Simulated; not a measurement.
**Si: a faulty run and its cure**

Someone meant to compute Si with PBE, plane waves and PAW and wrote this input.

```yaml
crystal:
  lattice:
    - [-3.3109, 3.3109, 3.3109]
    - [3.3109, -3.3109, 3.3109]
    - [3.3109, 3.3109, -3.3109]
  atoms:
    - { symbol: Si, position: [0.206, 0.206, 0.206] }
    - { symbol: Si, position: [0.5, 0.0, 0.294] }
    - { symbol: Si, position: [0.294, 0.5, 0.0] }
    - { symbol: Si, position: [0.0, 0.294, 0.5] }
    - { symbol: Si, position: [0.794, 0.794, 0.794] }
    - { symbol: Si, position: [0.5, 0.0, 0.706] }
    - { symbol: Si, position: [0.706, 0.5, 0.0] }
    - { symbol: Si, position: [0.0, 0.706, 0.5] }
basis:
  ecutwfc: 420
kpoints:
  mp_grid: { grid: [8, 8, 8] }
hamiltonian:
  xc: pbe
  hubbard: { sites: [{ species: Fe, l: d, u_eff: 4.0 }] }
scf:
  occupations: { method: gaussian, width: 0.1 }
output:
  forces: true
  stress: true
  eigenvalues: true
```

Command:

```bash
dft run input.yaml --threads 2 --pin off --max-ram 5120MiB --backend cpu --events-out ev --progress --plain --runs-dir out
```

The program printed:

```text
Error: inconsistent input (hamiltonian.hubbard.sites[].species, crystal.atoms): hamiltonian.hubbard: Fe is not a species of this cell
```

Problem. Which fault does the input hold?
A. An atom listed twice
B. A Hubbard U on a species that isn't in the cell
C. Cartesian positions typed as fractional ones
D. Two atoms' positions swapped
E. Spin-orbit coupling without non-collinear spin

Solution. B. The entry names no atom of the cell. The cure is the entry removed.

The change to the input:

```diff
 hamiltonian:
-  hubbard: { sites: [{ species: Fe, l: d, u_eff: 4.0 }] }
```

The mended run converges, with a pressure of 0.96 GPa, a largest force of 0.179 eV/Å, no gap.

Time of the mended run: 14 s on 2 threads of AMD EPYC (Zen 3), on a shared host, peak memory 0.46 GiB.

This form isn't the element's structure at ambient conditions.